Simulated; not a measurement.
Here is a calculation.

Contents of input.yaml:

```yaml
crystal:
  lattice:
    - [0.0, 0.0, 3.0287]
    - [3.0287, -3.0287, 0.0]
    - [1.51435, 1.51435, -1.51435]
  atoms:
    - { symbol: V, position: [0.0, 0.0, 0.0], spin: 2.0 }
    - { symbol: V, position: [0.5, 0.5, 0.0], spin: -2.0 }
kpoints:
  mp_grid: { grid: [9, 5, 9] }
scf:
  occupations: { method: fermi_dirac, width: 0.05 }
hamiltonian:
  xc: pbe
  pseudopotentials: { kind: all_electron, lapw: { basis_error: 0.001 } }
  hubbard:
    sites: [{ species: V, l: d, u_eff: 6 }]
    double_counting: fll
    projectors: ortho-atomic
magnetization:
  spin_polarized: true
output:
  forces: true
  stress: true
  eigenvalues: true
  hubbard: {}
```

Potentials or basis: all-electron LAPW, scalar-relativistic.

Launch:

```bash
$ dft run input.yaml --threads 2 --pin off --max-ram 6144MiB --backend cpu --events-out ev --progress --plain --runs-dir out
```

Problem. Predict the band gap on the k mesh.

Solution. None (metal or under the smearing width).

Problem. Predict the pressure.

Solution. 55.9 GPa.

Problem. Estimate the net moment.

Solution. 0.00 μB per cell.

Problem. Predict the site moments.

Solution. V +3.15, -3.15 μB.

Stress tensor (GPa, compression positive):
```
51.48  7.76  0.00
 7.76 51.48  0.00
 0.00  0.00 64.69
```

Caveat: the magnetic state may not be the lowest; the pressure on the cell as given is tens of GPa; the U is typed as a test and isn't derived for this compound. The state reached can hang on the start; a lower one may exist.

Run time: the PBE+U single point behind this (2 atoms in its input) took 49 s (wall time) on 2 threads of AMD EPYC 7R13 (Zen 3), with a peak memory of 0.91 GiB. The host was shared with other jobs. The program was a development build.
